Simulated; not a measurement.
Stability checks on a candidate for Ta3Sn

It was relaxed at this level from a cell as deposited in COD.

The calculation used DFT PBE, scalar-relativistic, plane waves, PAW. Settings of the last relaxation (8-atom cell): 420 eV, 8×8×8 k points, Gaussian smearing of 0.10 eV, no spin polarisation.

```xyz
8
Lattice="5.3202 0.0000 0.0000 0.0000 5.3202 0.0000 0.0000 0.0000 5.3202" Properties=species:S:1:pos:R:3 pbc="T T T"
Ta    1.3301    0.0000    2.6601
Ta    2.6601    3.9902    0.0000
Ta    3.9902    0.0000    2.6601
Ta    2.6601    1.3301    0.0000
Ta    0.0000    2.6601    3.9902
Ta    0.0000    2.6601    1.3301
Sn    0.0000    0.0000    0.0000
Sn    2.6601    2.6601    2.6601
```

The zero of energy is the elements' standard structures at the same level; no fitted shifts are applied. The references include grey tin.

Q: These tests were run: energy against the elements; random kick, then relaxation without symmetry; phonons at Γ; elastic tensor. What do they show?

A:

```json
{"test": "energy against the elements", "result": "−0.04 eV/atom"}
{"test": "random kick, then relaxation without symmetry", "result": "returns"}
{"test": "phonons at Γ", "result": "lowest optical mode 73 cm⁻¹"}
{"test": "elastic tensor", "result": "least eigenvalue 30 GPa"}
```

It fails none of these tests. Competing phases weren't compared here. Phonons away from Γ weren't computed.

The k mesh leaves some 4 meV/atom of noise in the energy of each metallic cell. These runs have no spin–orbit coupling, which can matter for Ta. The kick test ran on a coarse mesh. The run for the phonons used an 8×8×8 k mesh and Fermi–Dirac smearing of 0.15 eV. The run for the elastic tensor used an 8×8×8 k mesh and Fermi–Dirac smearing of 0.15 eV.

Wall time of the runs, where recorded: PBE single point (8 atoms), 2.2 s; PBE cell relaxation (2 runs, 8 atoms), 12 to 17 s each; PBE elastic-constant run (8 atoms), 7.3 min; PBE phonon run, 7.8 min. They ran on one thread of AMD EPYC 9R45 (Zen 5). Launch command: `dft run input.yaml --threads 1 --pin off --max-ram 2560MiB --backend cpu --events-out ev --progress --plain --runs-dir out`. This isn't a like-for-like benchmark. The hosts were shared with other jobs. The program was a development build.
